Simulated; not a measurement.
HBr: levels along high-symmetry lines

```
H Br
1.0
     3.06000   -2.72000    0.00000
     3.06000    2.72000    0.00000
     0.00000    0.00000    5.61400
H Br
2 2
Cartesian
  3.0600 -2.3120 4.6091
  3.0600 2.3120 1.8021
  3.0600 -1.3600 0.0000
  3.0600 1.3600 2.8070
```

Atoms are numbered in the order listed.

The cell comes from COD entry 1538548, which wasn't checked; take it as a given geometry.

Theory: DFT, PBE, all-electron LAPW, scalar-relativistic.

The runs use a Γ-centred 6×6×4 k mesh, Fermi–Dirac smearing of 0.02 eV, basis error target 0.5 meV/atom, no spin polarisation.

Points in fractions of the reciprocal vectors of this cell: Γ (0, 0, 0), Y (0.5, 0.5, 0), F0 (0.552, 0.448, 0), Δ0 (0.448, -0.448, 0), Z (0, 0, -0.5), B0 (0.448, -0.448, -0.5), G0 (0.552, 0.448, -0.5), T (0.5, 0.5, -0.5). The path joins them by straight lines in the order Γ–Y–F0–Δ0–Γ–Z–B0–G0–T; legs that retrace an earlier one aren't tabulated. Energies are in eV from the top of the valence band.

Task: Metal or insulator at this level of theory?

Result: An insulator or semiconductor: gap 4.77 eV, direct at Γ.

Task: Tabulate bands 23 to 29, counted from the lowest band of the run, along the path.

Result: 
```
k (1/Å)  point  band 23  band 24  band 25  band 26  band 27  band 28  band 29
   0.00      Γ    -0.65    -0.51    -0.45     0.00     4.77     6.27     6.98
   0.26           -0.69    -0.56    -0.55    -0.38     5.20     6.14     7.29
   0.51           -1.11    -0.77    -0.75    -0.63     5.73     5.78     7.75
   0.77           -1.68    -0.97    -0.78    -0.64     5.48     5.65     7.25
   1.03      Y    -1.89    -1.05    -0.78    -0.63     5.38     5.52     6.89
   1.06           -1.89    -1.05    -0.78    -0.63     5.38     5.53     6.89
   1.09           -1.89    -1.06    -0.78    -0.62     5.40     5.55     6.91
   1.12           -1.88    -1.07    -0.79    -0.62     5.43     5.58     6.93
   1.15     F0    -1.86    -1.09    -0.80    -0.61     5.48     5.63     6.97
   1.49           -1.57    -1.22    -0.79    -0.48     6.19     6.44     7.81
   1.83           -1.46    -1.28    -0.49    -0.42     6.83     7.01     8.66
   2.18           -1.57    -1.22    -0.79    -0.48     6.19     6.44     7.81
   2.52     Δ0    -1.86    -1.09    -0.80    -0.61     5.48     5.63     6.97
   2.78           -1.61    -1.27    -0.86    -0.48     6.22     6.46     7.49
   3.04           -1.25    -1.17    -0.79    -0.27     6.53     6.97     8.05
   3.30           -0.91    -0.72    -0.57    -0.08     5.37     6.57     7.47
   3.56      Γ    -0.65    -0.51    -0.45     0.00     4.77     6.27     6.98
   3.70           -0.69    -0.52    -0.49    -0.02     4.97     6.37     7.08
   3.84           -0.77    -0.68    -0.44    -0.08     5.51     6.67     7.32
   3.97           -0.85    -0.82    -0.36    -0.16     6.24     7.07     7.49
   4.11      Z    -0.88    -0.88    -0.26    -0.26     6.93     6.93     7.90
   4.37           -0.80    -0.80    -0.41    -0.41     6.54     6.54     8.32
   4.63           -0.75    -0.75    -0.73    -0.73     6.08     6.08     9.17
   4.89           -1.10    -1.10    -0.87    -0.87     6.14     6.14     9.19
   5.15     B0    -1.31    -1.31    -1.10    -1.10     6.54     6.54     8.65
   5.49           -1.21    -1.21    -0.67    -0.67     6.17     6.17     8.84
   5.84           -1.11    -1.11    -0.31    -0.31     5.84     5.84     8.61
   6.18           -1.21    -1.21    -0.67    -0.67     6.17     6.17     8.84
   6.52     G0    -1.31    -1.31    -1.10    -1.10     6.54     6.54     8.65
   6.55           -1.32    -1.32    -1.12    -1.12     6.57     6.57     8.62
   6.58           -1.33    -1.33    -1.13    -1.13     6.60     6.60     8.59
   6.61           -1.33    -1.33    -1.14    -1.14     6.62     6.62     8.58
   6.64      T    -1.33    -1.33    -1.14    -1.14     6.62     6.62     8.57
```

Time and hardware: the run behind this (4 atoms in its input) took 3.7 min on one thread (processor not recorded). The program was a development build.
